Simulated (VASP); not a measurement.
# BaVO3 (Pm-3m) in VASP: further runs, part 2 of 2

VASP 6.6.1.

### 4 Single point, PBEsol, collinear spin, ferromagnetic start

The input, INCAR:

```
SYSTEM = BaVO3
  PREC = Accurate
  ENCUT = 400
  EDIFF = 1E-6
  ISMEAR = 0
  SIGMA = 0.05
  LREAL = .FALSE.
  LASPH = .TRUE.
  NELM = 100
  ALGO = Normal
  ISIF = 2
  LWAVE = .FALSE.
  LCHARG = .FALSE.
  ISPIN = 2
  MAGMOM = 0 2 0 0 0
  LORBIT = 11
  LMAXMIX = 4
  GGA = PS
  ADDGRID = .TRUE.
```

The input, KPOINTS:

```
regular mesh
0
G
  4 4 4
  0 0 0
```

The input, POSCAR:

```
BaVO3
1.0
    3.9824850000      0.0000000000      0.0000000000
    0.0000000000      3.9824850000      0.0000000000
    0.0000000000      0.0000000000      3.9824850000
Ba V O
1 1 3
Direct
   -0.0079780000     -0.0037020000     -0.0006210000
    0.4813250000      0.4897760000      0.5054550000
    0.4839060000      0.4707290000      0.0123150000
   -0.0017590000      0.4911140000      0.5221920000
    0.4953850000     -0.0245400000      0.4962100000
```

Potentials or basis: VASP PAW PBE potentials, release 64 (Ba_sv, V_sv, O).

Command:

```
> cat potpaw_PBE.64/Ba_sv/POTCAR potpaw_PBE.64/V_sv/POTCAR potpaw_PBE.64/O/POTCAR > POTCAR
> mpirun -np 1 vasp_std > vasp.out
```

OUTCAR:

```text
SYSTEM = BaVO3
   PREC = Accurate
   ENCUT = 400
   EDIFF = 1E-6
   ISMEAR = 0
   LREAL = .FALSE.
   LASPH = .TRUE.
   NELM = 100
   ISIF = 2
   ISPIN = 2
   LORBIT = 11
   GGA = PS

 Found     36 irreducible k-points:

 Following reciprocal coordinates:
            Coordinates               Weight
  0.000000  0.000000  0.000000      1.000000
  0.250000  0.000000  0.000000      2.000000
  0.000000  0.250000  0.000000      2.000000
  0.000000  0.000000  0.250000      2.000000
  0.500000  0.000000  0.000000      1.000000
  0.000000  0.500000  0.000000      1.000000
   k-points           NKPTS =     36   k-points in BZ     NKDIM =     36   number of bands    NBANDS=     25
   number of dos      NEDOS =    301   number of ions     NIONS =      5
   total plane-waves  NPLWV =  21952
   dimension x,y,z NGX =    28 NGY =   28 NGZ =   28
   dimension x,y,z NGXF=    56 NGYF=   56 NGZF=   56
   ions per type =               1   1   3
   NGX,Y,Z   is equivalent  to a cutoff of  11.69, 11.69, 11.69 a.u.
   NGXF,Y,Z  is equivalent  to a cutoff of  23.38, 23.38, 23.38 a.u.
 SYSTEM =  BaVO3
   PREC   = accura    normal or accurate (medium, high low for compatibility)
   ISTART =      0    job   : 0-new  1-cont  2-samecut
   ICHARG =      2    charge: 1-file 2-atom 10-const
   ISPIN  =      2    spin polarized calculation?
   LNONCOLLINEAR =      F non collinear calculations
   LSORBIT =      F    spin-orbit coupling
   LASPH  =      T    aspherical Exc in radial PAW
   ENCUT  =  400.0 eV  29.40 Ry    5.42 a.u.   6.49  6.49  6.49*2*pi/ulx,y,z
   NELM   =    100;   NELMIN=  2; NELMDL= -5     # of ELM steps
   EDIFF  = 0.1E-05   stopping-criterion for ELM
   LREAL  =      F    real-space projection
   EDIFFG = 0.1E-04   stopping-criterion for IOM
   NSW    =      0    number of steps for IOM
   IBRION =     -1    ionic relax: 0-MD 1-quasi-New 2-CG
   NFREE  =      0    steps in history (QN), initial steepest desc. (CG)
   ISIF   =      2    stress and relaxation
   ISYM   =      2    0-nonsym 1-usesym 2-fastsym
   POTIM  = 0.5000    time-step for ionic-motion
   TEBEG  =    0.0;   TEEND  =   0.0 temperature during run
   PSTRESS=    0.0 pullay stress
[... 43 lines left out ...]
 fundamental gap:      0.0092436704
 Fermi energy:         5.2817064276

 spin component 1

 k-point     1 :       0.0000    0.0000    0.0000
  band No.  band energies     occupation
      1     -60.5448      1.00000
      2     -34.4630      1.00000
      3     -34.4604      1.00000
      4     -34.4511      1.00000
      5     -21.1222      1.00000
      6     -13.4512      1.00000
[... 157 lines left out ...]
     24       6.2071      0.00000
     25       8.1688      0.00000

 [... further k-points ...]

 spin component 2

 k-point     1 :       0.0000    0.0000    0.0000
  band No.  band energies     occupation
      1     -59.9219      1.00000
      2     -33.8581      1.00000
      3     -33.8523      1.00000
      4     -33.8301      1.00000
      5     -21.1234      1.00000
      6     -13.4354      1.00000
[... 157 lines left out ...]
     24       6.5727      0.00000
     25       8.4815      0.00000

 [... further k-points ...]

------------------------ aborting loop because EDIFF is reached ----------------------------------------

  FORCE on cell =-STRESS in cart. coord.  units (eV):
  Direction    XX          YY          ZZ          XY          YZ          ZX
  --------------------------------------------------------------------------------------
  -------------------------------------------------------------------------------------
  Total       -4.9312186     -5.0179802     -5.2057849      0.0351508     -0.0724949      0.0561312
  in kB     -125.0841816   -127.2849558   -132.0487683      0.8916277     -1.8388886      1.4238121
  external PRESSURE =    -128.1393019 kB  Pullay stress =       0.0000000 kB

 VOLUME and BASIS-vectors are now :
 -----------------------------------------------------------------------------
  energy-cutoff  :      400.00
  volume of cell :       63.16
      direct lattice vectors                 reciprocal lattice vectors
     3.982485000  0.000000000  0.000000000     0.251099502  0.000000000  0.000000000
     0.000000000  3.982485000  0.000000000     0.000000000  0.251099502  0.000000000
     0.000000000  0.000000000  3.982485000     0.000000000  0.000000000  0.251099502

 POSITION                                       TOTAL-FORCE (eV/Angst)
 -----------------------------------------------------------------------------------
      3.95071      3.96774      3.98001        -0.125309     -0.297596      0.209972
      1.91687      1.95053      2.01297         0.053876      0.098101     -0.097559
      1.92715      1.87467      0.04904         0.197150      0.388652     -0.020487
      3.97548      1.95585      2.07962         0.004820     -0.183312     -0.413570
      1.97286      3.88475      1.97615        -0.130537     -0.005845      0.321643
 -----------------------------------------------------------------------------------
    total drift:                               -0.000251      0.000013     -0.000253

  FREE ENERGIE OF THE ION-ELECTRON SYSTEM (eV)
  ---------------------------------------------------
  free  energy   TOTEN  =       -41.0123055755 eV

  energy  without entropy=      -41.0087996823  energy(sigma->0) =      -41.01055263

 total charge

# of ion       s       p       d       tot
------------------------------------------
    1        2.002   5.632   0.344   7.979
    2        2.255   6.285   2.857  11.396
    3        1.584   3.437   0.000   5.020
    4        1.584   3.438   0.000   5.022
    5        1.584   3.436   0.000   5.020
--------------------------------------------------
tot          9.009  22.227   3.201  34.437

 magnetization (x)

# of ion       s       p       d       tot
------------------------------------------
    1       -0.000  -0.002   0.001  -0.002
    2        0.004   0.004   0.581   0.589
    3       -0.001  -0.001   0.000  -0.002
    4       -0.001  -0.000   0.000  -0.001
    5       -0.001  -0.002   0.000  -0.002
--------------------------------------------------
tot          0.001  -0.002   0.582   0.582
```

OSZICAR:

```text
N       E                     dE             d eps       ncg     rms          rms(c)
DAV:   1     0.375063359035E+03    0.37506E+03   -0.20324E+04  3744   0.136E+03
DAV:   2    -0.300300104759E+02   -0.40509E+03   -0.39822E+03  4747   0.411E+02
DAV:   3    -0.509097766539E+02   -0.20880E+02   -0.20816E+02  3801   0.104E+02
DAV:   4    -0.514515344474E+02   -0.54176E+00   -0.53516E+00  5612   0.153E+01
DAV:   5    -0.514628228045E+02   -0.11288E-01   -0.11237E-01  4521   0.145E+00    0.324E+01
DAV:   6    -0.432108890233E+02    0.82519E+01   -0.10634E+02  4847   0.694E+01    0.189E+01
DAV:   7    -0.421597022126E+02    0.10512E+01   -0.44866E+01  4701   0.561E+01    0.137E+01
DAV:   8    -0.412164473565E+02    0.94325E+00   -0.28238E+00  4247   0.135E+01    0.562E+00
DAV:   9    -0.410357900356E+02    0.18066E+00   -0.12001E+00  4789   0.892E+00    0.187E+00
DAV:  10    -0.410139774954E+02    0.21813E-01   -0.11530E-01  3914   0.296E+00    0.777E-01
DAV:  11    -0.410130210439E+02    0.95645E-03   -0.20589E-02  4158   0.911E-01    0.186E-01
DAV:  12    -0.410126435955E+02    0.37745E-03   -0.12855E-03  3899   0.228E-01    0.159E-01
DAV:  13    -0.410123262270E+02    0.31737E-03   -0.21296E-03  4488   0.438E-01    0.553E-02
DAV:  14    -0.410123271815E+02   -0.95446E-06   -0.15813E-04  4125   0.843E-02    0.319E-02
DAV:  15    -0.410123095240E+02    0.17658E-04   -0.36106E-05  4189   0.485E-02    0.157E-02
DAV:  16    -0.410123058201E+02    0.37039E-05   -0.26265E-05  4656   0.376E-02    0.499E-03
DAV:  17    -0.410123055755E+02    0.24453E-06   -0.13195E-06  1998   0.843E-03
   1 F= -.41012306E+02 E0= -.41010553E+02  d E =-.350589E-02  mag=     0.6250
```

stdout:

```text
POSCAR found type information on POSCAR BaV O
 POSCAR found :  3 types and       5 ions
 scaLAPACK will be used
 -----------------------------------------------------------------------------
|                                                                             |
|                                                                             |
|     You enforced a specific xc type in the INCAR file but a different       |
|     I HOPE YOU KNOW WHAT YOU ARE DOING!                                     |
|                                                                             |
 -----------------------------------------------------------------------------

 LDA part: xc-table for (Slater+PW92), standard interpolation
 POSCAR, INCAR and KPOINTS ok, starting setup
 FFT: planning ... GRIDC
 FFT: planning ... GRID_SOFT
 FFT: planning ... GRID
 WAVECAR not read
 entering main loop
```

These settings aren't checked as converged: the numbers below hold their error.

What came out:

| Quantity | Value |
| --- | --- |
| Free energy | -41.0123 eV |
| Largest force | 0.452 eV/Å |
| Band gap on the k mesh | none (metal or under the smearing width) |
| Net moment | 0.63 μB per cell |
| Site moments | Ba -0.00; V +0.59; O -0.00 μB |
| Valence electrons inside the program's atomic spheres | Ba 7.98; V 11.40; O 5.02 |

Caveat: the k mesh is coarse (spacing up to 0.39 Å⁻¹), so the values aren't converged; the cutoff is under 1.25 times the usual one of these potentials, so pressure, stress and relaxed cells hold a basis-set (Pulay) error; the PAW data sets were made with another functional, which shifts forces and pressure a little; semilocal functionals often make such compounds metallic where correlation or magnetic order opens a gap, which also shifts bond lengths.

### 5 Single point, PBEsol, collinear spin, ferromagnetic start

INCAR: that of step 4 with these lines changed.

```diff
@@ -7,3 +7,3 @@
   LREAL = .FALSE.
-  LASPH = .TRUE.
+  LASPH = .FALSE.
   NELM = 100
@@ -18,2 +18,2 @@
   GGA = PS
-  ADDGRID = .TRUE.
+  ADDGRID = .FALSE.
```

KPOINTS is that of step 4.

The input, POSCAR:

```
BaVO3
1.0
    3.9824850000      0.0000000000      0.0000000000
    0.0000000000      3.9824850000      0.0000000000
    0.0000000000      0.0000000000      3.9824850000
Ba V O
1 1 3
Direct
    0.0000000000      0.0000000000      0.0000000000
    0.5000000000      0.5000000000      0.5000000000
    0.5000000000      0.5000000000      0.0000000000
    0.0000000000      0.5000000000      0.5000000000
    0.5000000000      0.0000000000      0.5000000000
```

Command:

```
> cat potpaw_PBE.64/Ba_sv/POTCAR potpaw_PBE.64/V_sv/POTCAR potpaw_PBE.64/O/POTCAR > POTCAR
> mpirun -np 1 vasp_std > vasp.out
```

The run converged, but some of its settings lie outside the range that counts as converged, so its numbers aren't taken as properties of the crystal.

What came out:

```
Free energy                                           : -41.0545 eV
Band gap on the k mesh                                : none (metal or under the smearing width)
Net moment                                            : 0.63 μB per cell
Site moments                                          : Ba -0.00; V +0.59; O -0.00 μB
Valence electrons inside the program's atomic spheres : Ba 7.97; V 11.38; O 5.02
```

Caveat: the k mesh is coarse (spacing up to 0.39 Å⁻¹), so the values aren't converged; the cutoff is under 1.25 times the usual one of these potentials, so pressure, stress and relaxed cells hold a basis-set (Pulay) error; the PAW data sets were made with another functional, which shifts forces and pressure a little; semilocal functionals often make such compounds metallic where correlation or magnetic order opens a gap, which also shifts bond lengths.

### 6 Single point, PBEsol, collinear spin, ferromagnetic start

INCAR is that of step 5.

KPOINTS is that of step 5.

The input, POSCAR:

```
BaVO3
1.0
    3.9824850000      0.0000000000      0.0000000000
    0.0000000000      3.9824850000      0.0000000000
    0.0000000000      0.0000000000      3.9824850000
Ba V O
1 1 3
Direct
   -0.0079780000     -0.0037020000     -0.0006210000
    0.4813250000      0.4897760000      0.5054550000
    0.4839060000      0.4707290000      0.0123150000
   -0.0017590000      0.4911140000      0.5221920000
    0.4953850000     -0.0245400000      0.4962100000
```

Potentials or basis: VASP PAW PBE potentials, release 64 (Ba_sv, V_sv, O).

Command:

```
> cat potpaw_PBE.64/Ba_sv/POTCAR potpaw_PBE.64/V_sv/POTCAR potpaw_PBE.64/O/POTCAR > POTCAR
> mpirun -np 1 vasp_std > vasp.out
```

These settings aren't checked as converged: the numbers below hold their error.

Results:

| Property | Result |
| --- | --- |
| Free energy | -41.0092 eV |
| Largest force | 0.453 eV/Å |
| Band gap on the k mesh | none (metal or under the smearing width) |
| Net moment | 0.62 μB per cell |
| Site moments | Ba -0.00; V +0.59; O -0.00 μB |
| Valence electrons inside the program's atomic spheres | Ba 7.98; V 11.40; O 5.02 |

Caveat: the k mesh is coarse (spacing up to 0.39 Å⁻¹), so the values aren't converged; the cutoff is under 1.25 times the usual one of these potentials, so pressure, stress and relaxed cells hold a basis-set (Pulay) error; the PAW data sets were made with another functional, which shifts forces and pressure a little; semilocal functionals often make such compounds metallic where correlation or magnetic order opens a gap, which also shifts bond lengths.
